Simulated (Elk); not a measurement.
Crystal: MoS2.

```
Mo S
1.0
     1.58000    0.91221    6.15000
    -1.58000    0.91221    6.15000
     0.00000   -1.82443    6.15000
Mo S
1 2
Cartesian
  0.0000 0.0000 0.0000
  0.0000 0.0000 7.6936
  0.0000 0.0000 4.6125
```

Measurements of this composition are mostly on another form, of space group No. 194.

Base run:

```yaml
Program: Elk 11.2.3 (patched build)
Functional: TB-mBJ
Potentials_or_basis: APW+lo
rgkmax: 8
k_mesh: 10 × 10 × 10
Occupations: fermi-dirac, width 0.05 eV
Spin: no spin polarisation
```

Its results: band gap on the k mesh 1.17 eV, indirect (least direct gap 1.96 eV).

The run is repeated on the same cell with these changes: functional from TB-mBJ to PBEsol. What comes out?

Band gap on the k mesh 0.91 eV, indirect (least direct gap 1.96 eV).

Caveats: some core charge leaks from the spheres; this is a model potential without an energy functional, so only levels have meaning (some runs).

A k mesh can miss the band edges.

Wall-clock times with 3 atoms in the input: PBEsol band structure, 90 s; TB-mBJ band structure, 14 min. They ran on 8 threads of Intel Xeon Platinum 8259CL (Skylake/Cascade Lake). The times give a sense of scale, and aren't a controlled comparison. The hosts were shared, so the times are rough.
